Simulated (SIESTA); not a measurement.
Runs of SIESTA 5.4.2 on K. Symmetry: Im-3m, No. 229, cubic system. Conventional cell: a = 5.395 Å, b = 5.395 Å, c = 5.395 Å, α = 90.00°, β = 90.00°, γ = 90.00°. 

```tsv
level	potentials or basis	gap on the mesh (eV)	pressure (GPa)	relaxed volume (Å³/atom)
WC	PseudoDojo 0.4 standard (PBEsol files), DZP (energy shift 0.003 Ry; two zetas on semicore shells; d shell added on K)	none	0.0	71.59
AM05	PseudoDojo 0.4 standard (PBEsol files), DZP (energy shift 0.003 Ry; two zetas on semicore shells; d shell added on K)	none	0.0	73.60
LDA	PseudoDojo 0.4 standard (LDA files), DZP (energy shift 0.003 Ry; two zetas on semicore shells; d shell added on K)	none	0.0	63.84
revPBE	PseudoDojo 0.4 standard (PBE files), DZP (energy shift 0.003 Ry; two zetas on semicore shells; d shell added on K)	none	0.0	-
RPBE	PseudoDojo 0.4 standard (PBE files), DZP (energy shift 0.003 Ry; two zetas on semicore shells; d shell added on K)	none	0.0	(a)
```

Alike in all rows: task relaxation of cell and atoms; no spin polarisation; cell relaxed; k mesh 7 × 7 × 7; smearing fermi-dirac 0.05 eV; grid cutoff 800 Ry; energy shift 0.003 Ry.

Estimate the missing entries.

(a) 79.02.

Caveats: the basis of atomic orbitals isn't converged, which shifts pressures, moduli and gaps; the potentials were made for another functional, which shifts forces and pressure (some runs); the volume moved by over 15 % (some runs); the relaxation stopped at its first step, so nothing moved (some runs).

A gap of «none» marks a metal or a gap under the smearing width.

Runs at the PBE level aren't shown here.

Wall time of the runs: revPBE cell relaxation, 16 s; WC cell relaxation, 40 s; RPBE cell relaxation, 40 s; AM05 cell relaxation, 43 s; LDA cell relaxation, 47 s. They ran on one thread of Arm Neoverse V2. This isn't a like-for-like benchmark. The hosts were shared with other jobs, which can slow a run.
